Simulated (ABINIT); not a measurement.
Runs of ABINIT 10.8.3 (patched build) on Mo2C. It takes space group P-3m1 (No. 164, trigonal). The conventional cell has a = 3.056 Å, b = 3.056 Å, c = 4.639 Å, α = 90.00°, β = 90.00°, γ = 120.00°. Mo (site symmetry 3m) is surrounded by 3 C at 2.11 Å. Around C (site symmetry -3m) lie 6 Mo at 2.11 Å. The cell comes from a database or a generator and needn't be the stable form of this composition.

```csv
task,level,potentials or basis,cell,k mesh,cutoff (eV),bands in the sums,broadening (eV),scissor shift (eV),tensor components,cell freedom (optcell),gap on the mesh (eV),pressure (GPa),relaxed volume (Å³/atom),largest force (eV/Å)
optical spectrum,LDA,PseudoDojo NC SR LDA v0.4.1 standard,as given,"12 × 12 × 8, shifted",952,24,0.1,0,"[11, 33]",-,-,-11.1,-,0.23
single point,PBEsol,PseudoDojo NC SR PBEsol v0.4.1 standard,as given,8 × 8 × 4,1007,-,-,-,-,-,none,(a),-,(b)
single point,LDA,PseudoDojo NC SR LDA v0.4 stringent,as given,8 × 8 × 4,1007,-,-,-,-,-,none,-10.4,-,0.31
relaxation of cell and atoms,PBEsol,PseudoDojo NC SR PBEsol v0.4.1 standard,relaxed,8 × 8 × 4,1116,-,-,-,-,2,none,0.0,12.30,-
single point,LDA,PseudoDojo NC SR LDA v0.4.1 standard,as given,8 × 8 × 4,952,-,-,-,-,-,none,-11.1,-,0.31
relaxation of cell and atoms,LDA,PseudoDojo NC SR LDA v0.4.1 standard,relaxed,8 × 8 × 4,1116,-,-,-,-,2,none,0.0,12.11,-
```

Alike in all rows: no spin polarisation; smearing fermi-dirac 0.05 eV.

Task: Estimate the missing entries.

Result: (a) -5.7; (b) 0.21.

Caveats: the intraband (Drude) term is left out (some runs); spectra need much finer meshes, so this one isn't converged (some runs).

A k mesh can miss the band edges, and the runs leave out spin-orbit coupling on Mo.

A gap of «none» marks a metal or a gap under the smearing width.

Not every run made on this cell is shown here.

Cost: 6 timed runs behind this (inputs of 3 atoms) took 9.7 s to 9.8 min of wall time each (median 82 s), on 1 to 4 threads or MPI ranks of various AMD EPYC, Arm Neoverse and Intel Xeon processors. For example: PBEsol single point, 16 s on 4 MPI ranks; LDA single point (2 runs), 9.7 to 38 s each on 1 to 4 threads or MPI ranks; LDA cell relaxation, 2.1 min on 4 MPI ranks; PBEsol cell relaxation, 2.5 min on 4 MPI ranks. Each time covers all that its run computed. The hosts were shared with other jobs.
